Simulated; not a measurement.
# LiO: the band gap up the ladder of functionals

One table from this session's results is given with a row withheld; the runs are named, their logs left out.

Code: an electronic-structure code. PAW datasets, plane waves. Computed at 0 K without zero-point motion; spin polarisation is off.

## The structure to begin with

The cell was relaxed beforehand with r2SCAN.

It is hexagonal, P6_3/mmc (No. 194); conventional cell a = 3.112 Å, c = 7.595 Å, 7.96 Å³ an atom. Near Li stand 6 O at 2.12 Å; near Li stand 6 O at 1.95 Å; near O stand 1 O at 1.53 Å and 6 Li at 1.95–2.12 Å.

The structure in full:

```xyz
8
Lattice="3.1118 0.0000 0.0000 -1.5559 2.6949 0.0000 0.0000 0.0000 7.5954" Properties=species:S:1:pos:R:3 pbc="T T T"
Li    0.0000    0.0000    0.0000
Li    0.0000    0.0000    3.7977
Li    0.0000    1.7966    1.8988
Li    1.5559    0.8983    5.6965
O     0.0000    1.7966    4.9324
O     1.5559    0.8983    1.1347
O     1.5559    0.8983    2.6629
O     0.0000    1.7966    6.4606
```

Set-up of the first run:

Input file input.yaml:

```yaml
crystal:
  lattice:
    - [3.1118163176, 0.0, 0.0]
    - [-1.5559081588, 2.6949119829, 0.0]
    - [0.0, 0.0, 7.5953675813]
  atoms:
    - { symbol: Li, position: [0.0, 0.0, 0.0] }
    - { symbol: Li, position: [0.0, 0.0, 0.5] }
    - { symbol: Li, position: [0.3333333333, 0.6666666667, 0.25] }
    - { symbol: Li, position: [0.6666666667, 0.3333333333, 0.75] }
    - { symbol: O, position: [0.3333333333, 0.6666666667, 0.6493998959] }
    - { symbol: O, position: [0.6666666667, 0.3333333333, 0.1493998959] }
    - { symbol: O, position: [0.6666666667, 0.3333333333, 0.3506001041] }
    - { symbol: O, position: [0.3333333333, 0.6666666667, 0.8506001041] }
kpoints:
  mp_grid: { grid: [12, 12, 4] }
  band_path:
    path:
      - [[0.0, 0.0, 0.0], [0.5, 1.11868809108e-17, -7.319520616795e-19], [0.3333333333333, 0.3333333333333, -1.463904123359e-18], [0.0, 0.0, 0.0], [-9.867623912797e-52, 8.546758406055e-36, 0.5], [0.5, 1.109459462602e-17, 0.5], [0.3333333333333, 0.3333333333333, 0.5], [-9.867623912797e-52, 8.546758406055e-36, 0.5]]
      - [[0.5, 1.109459462602e-17, 0.5], [0.5, 1.11868809108e-17, -7.319520616795e-19]]
      - [[0.3333333333333, 0.3333333333333, 0.5], [0.3333333333333, 0.3333333333333, -1.463904123359e-18]]
    npoints: 10
hamiltonian:
  xc: pbe
scf:
  occupations: { method: fermi_dirac, width: 0.02 }
  n_extra_bands: 6
output:
  forces: true
  stress: true
  eigenvalues: true
  write_density: true
  write_potential: true
  elf: true
  volumetric_format: npy
```

On the command line:

```
> dft run input.yaml --threads 4 --pin off --max-ram 5529MiB --backend cpu --events-out ev --progress --plain --runs-dir out
```

Among the steps run: PBE bands along the symmetry lines; Single point with r2SCAN; HSE06 at the same geometry; PBE0.

One of the session's tables, all rows but one given; the rest of the session is left out.

```
 level  gap (eV)
   PBE      2.23
r2SCAN         ?
 HSE06      4.44
  PBE0      5.21
```

Q: Estimate the row for r2SCAN from the others.

**Answer.** gap (eV): 2.83. In the column «gap (eV)» it lies between PBE (2.23) and HSE06 (4.44).

Meshes: PBE 12×12×4, r2SCAN 12×12×4, HSE06 6×6×2, PBE0 6×6×2

In words: PBE gives the least gap, 2.23 eV, and PBE0 the largest, 5.21 eV. PBE reaches 50 % of the HSE06 value, and r2SCAN 64 %. PBE0 lies 0.77 eV above HSE06, which differs from it by screening the long-range exchange.

To keep in mind: Warnings in the runs' records: stress exchange threshold loose, stress scf threshold loose.

Wall-clock times with 8 atoms in the input: PBE band structure, 2.2 s; r2SCAN single point, 3.3 s; PBE0 single point, 27 s; HSE06 single point, 28 s. They ran on 4 threads of Arm Neoverse V1. This isn't a like-for-like benchmark. The hosts were shared, so the times are rough. The program was a development build.
